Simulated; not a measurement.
# SiO2: a test of stability by relaxation and further scans, part 3 of 3

Aim: for SiO2, break the symmetry and see whether a relaxation comes back and disturb the structure and relax it again.

DFT r2SCAN, scalar-relativistic, plane waves, PAW.

### 7 The disturbed cell, one point

input.yaml reads:

```yaml
crystal:
  lattice:
    - [4.2584428808, -0.0069804214, -0.5726648318]
    - [-0.0069804214, 4.3455528625, -0.1893633767]
    - [-0.3651488924, -0.1207439735, 2.5200598764]
  atoms:
    - { symbol: Si, position: [0.4999917759, 0.4994496472, 0.5003056752] }
    - { symbol: Si, position: [0.0003442619, 0.0001732134, -0.0003389705] }
    - { symbol: O, position: [0.6922366808, 0.6887985498, 0.0002555523] }
    - { symbol: O, position: [0.1935589476, 0.8067093199, 0.5013905693] }
    - { symbol: O, position: [0.3083145809, 0.3102498592, -0.0028757255] }
    - { symbol: O, position: [0.8055537529, 0.1946194106, 0.5012628992] }
basis:
  ecutwfc: 500
kpoints:
  mp_grid: { grid: [6, 6, 8] }
hamiltonian:
  xc: r2scan
scf:
  occupations: { method: gaussian, width: 0.05 }
output:
  forces: true
  stress: true
  eigenvalues: true
```

Launch:

```sh
dft run input.yaml --threads 1 --pin off --max-ram 2560MiB --backend cpu --events-out ev --progress --plain --runs-dir out
```

The log of the run, shortened:

```text
Warning: RAYON_NUM_THREADS=1 ignored (pool sized by the plan → 1); use --threads N
[...]
Pseudopotentials: kind: paw
Pseudopotential: Si, paw, valence charge 4, recommended cutoff 500 eV (meta_gga), Si.paw
Pseudopotential: O, paw, valence charge 6, recommended cutoff 500 eV (meta_gga), O.paw
Functional definition: r2SCAN
[...]
Crystal: 6 atoms, lattice volume = 45.627 Å³
[...]
--- Stress (GPa, compression-positive) ---
       39.314296      13.431997      78.665898
       13.431995      17.760300      32.098173
       78.665887      32.098174      72.472905
  P = ⅓ Tr σ = 43.1825 GPa (431.825 kbar)
--- Band table (eV; the first three rows and the last of 148) ---
  k-point 0: bands = ["-13.5113", "-10.2435", "-9.7105", "-9.5522", "-0.3881", "3.0122", "3.5571", "3.7815", "5.2929", "6.7887", "7.1165", "7.7932", "7.9124", "9.2422", "10.1943", "10.7524", "16.3994", "18.4442", "20.1020", "20.9214", "22.4724"]
[...]
```

Wall time 62 s (1 thread of Intel Xeon at 2.50GHz (Skylake/Cascade Lake), shared host); peak memory 0.55 GiB.

### 8 Relaxation of the disturbed structure

Changes to input.yaml since step 7:

```diff
@@ -24 +24,6 @@
   eigenvalues: true
+relax:
+  adjacent_minimum: "off"
+  f_tol: 0.01
+  max_steps: 80
+  cell: { stress_tol: 0.1 }
```

Launch:

```sh
dft run input.yaml --threads 1 --pin off --max-ram 2560MiB --backend cpu --events-out ev --progress --plain --runs-dir out
```

The log of the run:

```text
Warning: RAYON_NUM_THREADS=1 ignored (pool sized by the plan → 1); use --threads N
Engine: dft, x86_64-unknown-linux-gnu
Pseudopotentials: kind: paw
Pseudopotential: Si, paw, valence charge 4, recommended cutoff 500 eV (meta_gga), Si.paw
Pseudopotential: O, paw, valence charge 6, recommended cutoff 500 eV (meta_gga), O.paw
Functional definition: r2SCAN
  parameter k0 = 0.174
  parameter k1 = 0.065
  parameter a1 = 4.9479
  exchange = r2scan_x(k0 = k0, k1 = k1, a1 = a1)
  correlation = r2scan_c
Crystal: 6 atoms, lattice volume = 45.627 Å³
Basis set: ecut = 500 eV, 1159 PW (Γ), exchange–correlation on 128×128×80 points (64 copies of the dense FFT grid, shifted against one another)
Bands: 22, of which v1, the nominal top of the filled ones, is band 16 counted from 1 (15 counted from 0)
Symmetry: 1 space group operations
Space group: P1 (ITA 1), of the structure as read, at distance tolerance 3.6e-5 Å
k-points: 148 of 288 (time reversal used)
Non-local potential: Si, projectors of the file, l = 0: 2, l = 1: 2, l = 2: 2
Non-local potential: O, projectors of the file, l = 0: 2, l = 1: 2, l = 2: 1
PAW form: soft (Blöchl's): semilocal exchange-correlation on the pseudo side does not see the compensation charge
PAW frozen core: Si, regenerated for the run's functional (the file was generated under x = pbe(κ = 0.804, μ = 0.2195149727645171), c = pbe(β = 0.06672455060314922))
PAW frozen core: O, regenerated for the run's functional (the file was generated under x = pbe(κ = 0.804, μ = 0.2195149727645171), c = pbe(β = 0.06672455060314922))
PAW one-centre angular grid: Si, 302 points (default); XC on 160 Gauss nodes
PAW one-centre angular grid: O, 302 points (default); XC on 160 Gauss nodes
Initial density: superposition of atomic densities (neutral atoms: chi_scale 0, normalization atom), corrected by the library's trained network
Initial wavefunctions: pseudopotential atomic-orbital guess
Functional: x = r2scan, c = r2scan; τ floored in thin density (d = 2e-4 eV/Å³)
SCF iter   1: F=—  HF=-3554.946378 eV  |F-HF|=—  |Δ(HF+E_count)|=         —  Δρ=1.25e-2  dr2=6.57e-2  dr2_τ=7.02e-1  ethr=1.77e-3  ⟨swp⟩=6.2  Hψ=18667  notcnv=0  defer=3
preconditioner: auto → none  [insulator: Δε(μ)=5.616 eV  Ē_g=19.675 eV  σ=0.050 eV  W_gap=1.00  n_scr=8 (ndim 8)  ℏωp=31.1 eV  f_vac=0.000  D(μ)=0.00/eV (n_scr^D=0)  ε∞_Penn≈3.5]
SCF iter   2: F=—  HF=-3555.237752 eV  |F-HF|=—  |Δ(HF+E_count)|=   2.91e-1  Δρ=6.76e-3  dr2=8.24e-3  dr2_τ=1.73e-3  ethr=2.05e-4  ⟨swp⟩=3.0  Hψ=8091  notcnv=0  defer=238
SCF iter   3: F=—  HF=-3555.238733 eV  |F-HF|=—  |Δ(HF+E_count)|=   9.81e-4  Δρ=2.22e-3  dr2=1.01e-3  dr2_τ=1.78e-4  ethr=2.57e-5  ⟨swp⟩=3.0  Hψ=5932  notcnv=0  defer=238
SCF iter   4: F=—  HF=-3555.238831 eV  |F-HF|=—  |Δ(HF+E_count)|=   9.80e-5  Δρ=1.00e-3  dr2=3.27e-4  dr2_τ=5.53e-5  ethr=3.15e-6  ⟨swp⟩=2.0  Hψ=4960  notcnv=0  defer=238
SCF iter   5: F=—  HF=-3555.238742 eV  |F-HF|=—  |Δ(HF+E_count)|=   8.86e-5  Δρ=1.78e-4  dr2=5.94e-6  dr2_τ=8.58e-7  ethr=1.02e-6  ⟨swp⟩=2.3  Hψ=4791  notcnv=0  defer=238
SCF iter   6: F=—  HF=-3555.238744 eV  |F-HF|=—  |Δ(HF+E_count)|=   1.86e-6  Δρ=5.27e-5  dr2=8.82e-7  dr2_τ=7.94e-8  ethr=1.86e-8  ⟨swp⟩=2.0  Hψ=5133  notcnv=0  defer=238
SCF iter   7: F=-3555.238744 eV  HF=-3555.238744 eV  |F-HF|=6.21e-9  |Δ(HF+E_count)|=   1.15e-7  Δρ=8.55e-6  dr2=1.07e-8  dr2_τ=1.36e-9  ethr=3.13e-10  ⟨swp⟩=8.6  Hψ=17250  notcnv=0
SCF 1 converged in 7 iterations: F = -3555.238744 eV  dr2 = 1.07e-8
relax step   1: F+E_penalty+E_count = -3555.23874395 eV  Δ(F+E_penalty+E_count) = +0.000e0 eV  max|allowed force component| = 4.197e0 eV/Å  Δτ_max = 0.0000 Å  P = +43.183 GPa  Ω = 45.627 Å³  (7 SCF iters, dr2 threshold 1.00e-7 eV, accepted)
Crystal: 6 atoms, lattice volume = 47.025 Å³
Basis set: ecut = 500 eV, 1191 PW (Γ), exchange–correlation on 128×128×80 points (64 copies of the dense FFT grid, shifted against one another)
Initial density: handed on by an earlier stage of this run
Initial wavefunctions: those handed on with the density
iter 1 solved again at ethr=2.72e-4 eV; its pass at ethr=3.10e-3 eV (dr2=8.70e-2 eV) is discarded
SCF iter   1: F=—  HF=-3556.898649 eV  |F-HF|=—  |Δ(HF+E_count)|=         —  Δρ=1.68e-2  dr2=8.81e-2  dr2_τ=1.24e-1  ethr=2.72e-4  ⟨swp⟩=1.1  Hψ=20132  notcnv=0
preconditioner: auto → none  [insulator: Δε(μ)=5.744 eV  Ē_g=19.430 eV  σ=0.050 eV  W_gap=1.00  n_scr=10 (ndim 8)  ℏωp=30.6 eV  f_vac=0.000  D(μ)=0.00/eV (n_scr^D=0)  ε∞_Penn≈3.5]
SCF iter   2: F=—  HF=-3556.927942 eV  |F-HF|=—  |Δ(HF+E_count)|=   2.93e-2  Δρ=6.24e-3  dr2=8.11e-3  dr2_τ=2.10e-3  ethr=2.72e-4  ⟨swp⟩=2.6  Hψ=6376  notcnv=0
SCF iter   3: F=—  HF=-3556.926710 eV  |F-HF|=—  |Δ(HF+E_count)|=   1.23e-3  Δρ=2.71e-3  dr2=1.54e-3  dr2_τ=1.94e-4  ethr=2.54e-5  ⟨swp⟩=2.4  Hψ=5873  notcnv=0
SCF iter   4: F=—  HF=-3556.926655 eV  |F-HF|=—  |Δ(HF+E_count)|=   5.43e-5  Δρ=7.86e-4  dr2=1.78e-4  dr2_τ=3.87e-5  ethr=4.82e-6  ⟨swp⟩=2.2  Hψ=5465  notcnv=0
SCF iter   5: F=—  HF=-3556.926635 eV  |F-HF|=—  |Δ(HF+E_count)|=   2.08e-5  Δρ=2.10e-4  dr2=7.08e-6  dr2_τ=1.20e-6  ethr=5.56e-7  ⟨swp⟩=2.2  Hψ=5089  notcnv=0
SCF iter   6: F=-3556.926640 eV  HF=-3556.926640 eV  |F-HF|=1.50e-7  |Δ(HF+E_count)|=   4.91e-6  Δρ=4.49e-5  dr2=4.08e-7  dr2_τ=4.61e-8  ethr=1.87e-9  ⟨swp⟩=4.4  Hψ=17045  notcnv=0
SCF 2 converged in 6 iterations: F = -3556.926640 eV  dr2 = 4.08e-7
relax step   2: F+E_penalty+E_count = -3556.92663972 eV  Δ(F+E_penalty+E_count) = -1.688e0 eV  max|allowed force component| = 2.653e0 eV/Å  Δτ_max = 0.0193 Å  P = +21.807 GPa  Ω = 47.025 Å³  energy of the carried Pulay correction = -1.206e-3 eV  (6 SCF iters, dr2 threshold 6.00e-7 eV, accepted)
Crystal: 6 atoms, lattice volume = 47.475 Å³
Basis set: ecut = 500 eV, 1211 PW (Γ), exchange–correlation on 128×128×80 points (64 copies of the dense FFT grid, shifted against one another)
iter 1 solved again at ethr=2.16e-4 eV; its pass at ethr=3.10e-3 eV (dr2=6.91e-2 eV) is discarded
SCF iter   1: F=—  HF=-3558.239375 eV  |F-HF|=—  |Δ(HF+E_count)|=         —  Δρ=1.50e-2  dr2=7.02e-2  dr2_τ=1.21e-1  ethr=2.16e-4  ⟨swp⟩=1.2  Hψ=20771  notcnv=0
preconditioner: auto → none  [insulator: Δε(μ)=6.044 eV  Ē_g=19.621 eV  σ=0.050 eV  W_gap=1.00  n_scr=10 (ndim 8)  ℏωp=30.5 eV  f_vac=0.000  D(μ)=0.00/eV (n_scr^D=0)  ε∞_Penn≈3.4]
SCF iter   2: F=—  HF=-3558.246681 eV  |F-HF|=—  |Δ(HF+E_count)|=   7.31e-3  Δρ=6.33e-3  dr2=9.87e-3  dr2_τ=1.12e-3  ethr=2.16e-4  ⟨swp⟩=2.6  Hψ=5875  notcnv=0
SCF iter   3: F=—  HF=-3558.245076 eV  |F-HF|=—  |Δ(HF+E_count)|=   1.60e-3  Δρ=2.69e-3  dr2=2.01e-3  dr2_τ=2.80e-4  ethr=3.08e-5  ⟨swp⟩=2.5  Hψ=6049  notcnv=0
SCF iter   4: F=—  HF=-3558.244832 eV  |F-HF|=—  |Δ(HF+E_count)|=   2.43e-4  Δρ=6.96e-4  dr2=1.29e-4  dr2_τ=2.60e-5  ethr=6.30e-6  ⟨swp⟩=2.4  Hψ=5276  notcnv=0
SCF iter   5: F=—  HF=-3558.244828 eV  |F-HF|=—  |Δ(HF+E_count)|=   4.69e-6  Δρ=2.26e-4  dr2=8.32e-6  dr2_τ=1.34e-6  ethr=4.04e-7  ⟨swp⟩=2.1  Hψ=5052  notcnv=0
SCF iter   6: F=-3558.244833 eV  HF=-3558.244832 eV  |F-HF|=3.82e-7  |Δ(HF+E_count)|=   4.70e-6  Δρ=5.17e-5  dr2=3.56e-7  dr2_τ=5.25e-8  ethr=1.87e-9  ⟨swp⟩=4.4  Hψ=16999  notcnv=0
SCF 3 converged in 6 iterations: F = -3558.244833 eV  dr2 = 3.56e-7
relax step   3: F+E_penalty+E_count = -3558.24483262 eV  Δ(F+E_penalty+E_count) = -1.318e0 eV  max|allowed force component| = 1.131e0 eV/Å  Δτ_max = 0.0148 Å  P = +7.354 GPa  Ω = 47.475 Å³  energy of the carried Pulay correction = -1.587e-3 eV  (6 SCF iters, dr2 threshold 6.00e-7 eV, accepted)
[... 11 lines left out ...]
relax step   4: F+E_penalty+E_count = -3559.09841766 eV  Δ(F+E_penalty+E_count) = -8.536e-1 eV  max|allowed force component| = 5.413e-1 eV/Å  Δτ_max = 0.0131 Å  P = +7.833 GPa  Ω = 46.147 Å³  energy of the carried Pulay correction = -4.527e-4 eV  (6 SCF iters, dr2 threshold 6.00e-7 eV, accepted)
[... 10 lines left out ...]
relax step   5: F+E_penalty+E_count = -3559.31149156 eV  Δ(F+E_penalty+E_count) = -2.131e-1 eV  max|allowed force component| = 7.505e-2 eV/Å  Δτ_max = 0.0158 Å  P = -0.919 GPa  Ω = 46.740 Å³  energy of the carried Pulay correction = -9.637e-4 eV  (6 SCF iters, dr2 threshold 6.00e-7 eV, accepted)
[... 10 lines left out ...]
relax step   6: F+E_penalty+E_count = -3559.31722052 eV  Δ(F+E_penalty+E_count) = -5.729e-3 eV  max|allowed force component| = 8.068e-3 eV/Å  Δτ_max = 0.0051 Å  P = -0.048 GPa  Ω = 46.652 Å³  energy of the carried Pulay correction = -8.879e-4 eV  (5 SCF iters, dr2 threshold 6.00e-7 eV, accepted)
[... 11 lines left out ...]
relax step   7: F+E_penalty+E_count = -3559.33609812 eV  Δ(F+E_penalty+E_count) = -1.888e-2 eV  max|allowed force component| = 5.202e-3 eV/Å  Δτ_max = 0.0000 Å  P = +0.716 GPa  Ω = 46.652 Å³  stress off target by 1.97e0 GPa  SCF on the basis re-selected at this cell (its energy is not comparable with the rows above)  (7 SCF iters)
[... 10 lines left out ...]
relax step   8: F+E_penalty+E_count = -3559.33695477 eV  Δ(F+E_penalty+E_count) = -8.567e-4 eV  max|allowed force component| = 1.548e-3 eV/Å  Δτ_max = 0.0032 Å  P = -0.005 GPa  Ω = 46.749 Å³  energy of the carried Pulay correction = -7.464e-5 eV  (4 SCF iters, dr2 threshold 6.00e-7 eV, accepted)
iter 1 solved again at ethr=1.33e-7 eV; its pass at ethr=3.10e-3 eV (dr2=4.24e-5 eV) is discarded
SCF iter   1: F=—  HF=-3559.337023 eV  |F-HF|=—  |Δ(HF+E_count)|=         —  Δρ=5.83e-5  dr2=1.91e-7  dr2_τ=4.83e-8  ethr=1.33e-7  ⟨swp⟩=3.0  Hψ=27124  notcnv=0
preconditioner: auto → none  [insulator: Δε(μ)=6.512 eV  Ē_g=20.134 eV  σ=0.050 eV  W_gap=1.00  n_scr=10 (ndim 8)  ℏωp=30.7 eV  f_vac=0.000  D(μ)=0.00/eV (n_scr^D=0)  ε∞_Penn≈3.3]
SCF iter   2: F=—  HF=-3559.337027 eV  |F-HF|=—  |Δ(HF+E_count)|=   3.27e-6  Δρ=2.80e-5  dr2=3.57e-8  dr2_τ=1.16e-7  ethr=5.97e-10  ⟨swp⟩=2.1  Hψ=5081  notcnv=0
SCF iter   3: F=—  HF=-3559.337028 eV  |F-HF|=—  |Δ(HF+E_count)|=   7.91e-7  Δρ=9.51e-6  dr2=1.19e-8  dr2_τ=1.15e-8  ethr=1.12e-10  ⟨swp⟩=2.0  Hψ=5033  notcnv=0
SCF iter   4: F=—  HF=-3559.337028 eV  |F-HF|=—  |Δ(HF+E_count)|=   6.82e-8  Δρ=1.88e-6  dr2=3.20e-10  dr2_τ=4.87e-10  ethr=3.73e-11  ⟨swp⟩=2.1  Hψ=4930  notcnv=0
SCF iter   5: F=-3559.337028 eV  HF=-3559.337028 eV  |F-HF|=3.55e-11  |Δ(HF+E_count)|=   3.43e-9  Δρ=3.41e-7  dr2=2.19e-11  dr2_τ=8.42e-12  ethr=1.00e-12  ⟨swp⟩=4.9  Hψ=12287  notcnv=0
SCF 9 converged in 5 iterations: F = -3559.337028 eV  dr2 = 2.19e-11
relax step   9: F+E_penalty+E_count = -3559.33702760 eV  Δ(F+E_penalty+E_count) = -7.283e-5 eV  max|allowed force component| = 1.754e-3 eV/Å  Δτ_max = 0.0000 Å  P = -0.007 GPa  Ω = 46.749 Å³  stress off target by 4.60e-2 GPa  SCF on the basis re-selected at this cell (its energy is not comparable with the rows above)  (5 SCF iters)
basis re-selected at this cell: Δ(F+E_penalty+E_count) = -7.283e-5 eV, ΔP = -0.002 GPa vs the last step (what re-selecting the basis moved, of the pressure what is left beyond the Pulay correction that the steps carried, after the strain that the cell walked since its last selection, with what the two solves' SCF thresholds leave and, on support functions, any second-order correction that the steps lacked; it is no measure of the basis error at this ecutwfc). This SCF's stress stands 4.60e-2 GPa from its target on what of the cell is left free (relax.cell.stress_tol is 1.00e-1 GPa) and its largest allowed force component is 1.75e-3 eV/Å (relax.f_tol is 1.00e-2 eV/Å): within both
SCF converged after 5 iterations
Free energy (F): -3559.337028 eV
Harris-Foulkes:  -3559.337028 eV  (|F-HF|=3.55e-11)
Internal energy: -3559.337028 eV  (E = F + TS)
E sigma→0 (E₀):  -3559.337028 eV
Fermi energy:    13.372352 eV
--- Per-component energies (eV) ---
  E_band       = 42.557996
  E_kinetic    = 820.121235
  E_local      = -1224.658869  (includes V_loc(G=0)·N_el)
  E_nonlocal   = 231.723372
  E_hartree    = 437.797855
  E_xc         = -404.025782
  E_vxc        = -533.685130  (∫ρ·V_xc dr)
  E_paw        = -1683.067803  (= ΣΔE_a)
  E_vpaw       = -158.447466  (= ΣTr[D̂ρ^β])
  E_aug_tail   = 0.004656  (compensation charges beyond the density's cutoff)
  E_vtau       = 31.904359  (kinetic-family band-sum trace: ∫τ·v_τ [+ j·A + Jᵃ·Aᵃ] dr)
  E_ewald      = -1736.951062
  E_core_change = -0.280630  (= ΣΔE_core)
  E_smearing   = -0.000000  (= −TS)
  E_closure    = -0.000000  (closes the sum)
  Σ components = -3559.337028   (vs F -3559.337028, Δ=0.00e0)
--- Forces (eV/Å), atoms counted from 1 ---
  atom   1  Si     0.00023958    -0.00030219    -0.00004235
  atom   2  Si    -0.00009056    -0.00038674     0.00001392
  atom   3  O     -0.00070073     0.00032380     0.00015549
  atom   4  O      0.00018581    -0.00138460     0.00030079
  atom   5  O      0.00058721    -0.00000461    -0.00004779
  atom   6  O     -0.00022132     0.00175424    -0.00038006
  max |Σ_I F_I| component: 1.03e-7 eV/Å
--- Stress (GPa, compression-positive) ---
        0.014949      -0.007745       0.027999
       -0.007745      -0.042325       0.006539
        0.028000       0.006539       0.004997
  P = ⅓ Tr σ = -0.0075 GPa (-0.075 kbar)
--- Band table (eV; the first three rows and the last of 148) ---
  k-point 0: bands = ["-13.3915", "-9.8181", "-9.8169", "-9.5539", "-0.8997", "3.6360", "3.6398", "3.8110", "4.6822", "4.9626", "6.9590", "6.9599", "7.6162", "9.2369", "9.2386", "10.1165", "16.6282", "17.7849", "19.6215", "19.6249", "22.2012", "22.9649"]
  k-point 1: bands = ["-13.1834", "-9.7150", "-9.7139", "-9.5386", "-0.8098", "3.8133", "3.8171", "4.0418", "4.1299", "4.6670", "6.2738", "6.2748", "6.8915", "9.0807", "9.0824", "9.9235", "17.3738", "18.9006", "20.5394", "20.5430", "21.5076", "23.7735"]
  k-point 2: bands = ["-12.5881", "-9.5943", "-9.4509", "-9.4500", "-0.6016", "3.2764", "3.5754", "4.3050", "4.3089", "4.7127", "4.8734", "4.8747", "5.6771", "8.5932", "8.5950", "9.3148", "18.5954", "21.0498", "21.3175", "22.4977", "22.5019", "24.9243"]
  k-point 147: bands = ["-10.4098", "-10.4093", "-9.2515", "-9.2513", "-0.7253", "-0.7251", "1.8822", "1.8823", "5.5335", "5.5335", "5.6174", "5.6174", "8.3394", "8.3395", "8.5149", "8.5152", "18.3028", "18.3028", "22.1413", "22.1414", "22.9346", "22.9348"]
--- Relaxed structure (7 steps of the walk, 7 accepted, 2 SCFs on fresh bases) ---
  F+E_penalty+E_count = -3559.33702760 eV   max|allowed force component| = 1.754e-3 eV/Å   (the final SCF, on the basis selected at the relaxed cell)
  cell:  # Å, volume = 46.7488 Å³
    - [4.184634385472153, 4.092243375016999e-5, -0.0002904468254052439]
    - [5.13665916576124e-5, 4.186006559230433, -4.132826730623984e-5]
    - [-0.00010232568178719648, -4.363646564391199e-5, 2.668779305354381]
  atoms:
    - { symbol: Si, position: [0.4999974444265774, 0.5000044000918443, 0.5000001563927017] }
    - { symbol: Si, position: [1.0192786467557342e-6, 4.4601399976053634e-6, 1.454431667680161e-7] }
    - { symbol: O, position: [0.6940008304551735, 0.6937893441420575, 3.5933212432590896e-6] }
    - { symbol: O, position: [0.19399750440989366, 0.806213805767347, 0.49999796047323414] }
    - { symbol: O, position: [0.3060017589112408, 0.3062059964013627, -4.928129185158702e-6] }
    - { symbol: O, position: [0.8060014425184681, 0.1937819935573908, 0.5000030724988394] }
```

Run time: 10 min. Hardware: 1 thread of Intel Xeon at 2.50GHz (Skylake/Cascade Lake), shared host; peak memory 0.6 GiB.

The steps of the relaxation:

| step | E - E(step 1) (eV/cell) | largest force component (eV/Å) | pressure (GPa) | volume (Å³) |
| --- | --- | --- | --- | --- |
| 1 | 0.0000 | 4.1970 | 43.18 | 45.63 |
| 2 | -1.6879 | 2.6526 | 21.81 | 47.02 |
| 3 | -3.0061 | 1.1313 | 7.35 | 47.47 |
| 4 | -3.8597 | 0.5413 | 7.83 | 46.15 |
| 5 | -4.0727 | 0.0750 | -0.92 | 46.74 |
| 6 | -4.0785 | 0.0081 | -0.05 | 46.65 |
| 7 | -4.0974 | 0.0052 | 0.72 | 46.65 |
| 8 | -4.0982 | 0.0015 | -0.01 | 46.75 |
| 9 | -4.0983 | 0.0018 | -0.01 | 46.75 |

Step 1 is the start. Steps 7, 9 each repeat the geometry before them on a plane-wave basis chosen anew, so the energy can jump there without any move.

|  | before | after | change |
| --- | --- | --- | --- |
| a (Å) | 4.297 | 4.185 | -2.6 % |
| b (Å) | 4.350 | 4.186 | -3.8 % |
| c (Å) | 2.549 | 2.669 | +4.7 % |
| α (°) | 95.17 | 90.00 | -5.4 % |
| β (°) | 105.88 | 90.01 | -15.0 % |
| γ (°) | 89.85 | 90.00 | +0.2 % |
| volume (Å³/atom) | 7.60 | 7.79 | +2.5 % |
| shortest distance (Å) | 1.491 | 1.760 | +18.0 % |
| space group (0.01 Å) | P1 | P4_2/mnm | changed |

### 9 Outcome

This closing draws on all 3 parts. Changes of volume or cell count from the first structure of part 1.

| quantity | value |
| --- | --- |
| cost of the disturbance (test of stability by relaxation, step 3) | 238.3 meV/atom |
| end of the relaxation, from the reference (test of stability by relaxation, step 3) | +0.0 meV/atom |
| final space group (test of stability by relaxation, step 3) | P4_2/mnm (tolerance 0.05 Å; reference P4_2/mnm) |
| volume change (test of stability by relaxation, step 3) | -0.01 % |
| cost of the disturbance (symmetry broken, then relaxed, step 6) | 683.0 meV/atom |
| end of the relaxation, from the reference (symmetry broken, then relaxed, step 6) | +0.0 meV/atom |
| final space group (symmetry broken, then relaxed, step 6) | P4_2/mnm (tolerance 0.05 Å; reference P4_2/mnm) |
| volume change (symmetry broken, then relaxed, step 6) | -0.00 % |

What this shows: Test of stability by relaxation, step 3: the relaxation returns to the undisturbed structure, within 1.5 meV/atom: a sign of a true local minimum against this disturbance. Symmetry broken, then relaxed, step 6: it comes back to the reference (within 1.5 meV/atom), so the structure resists this disturbance.
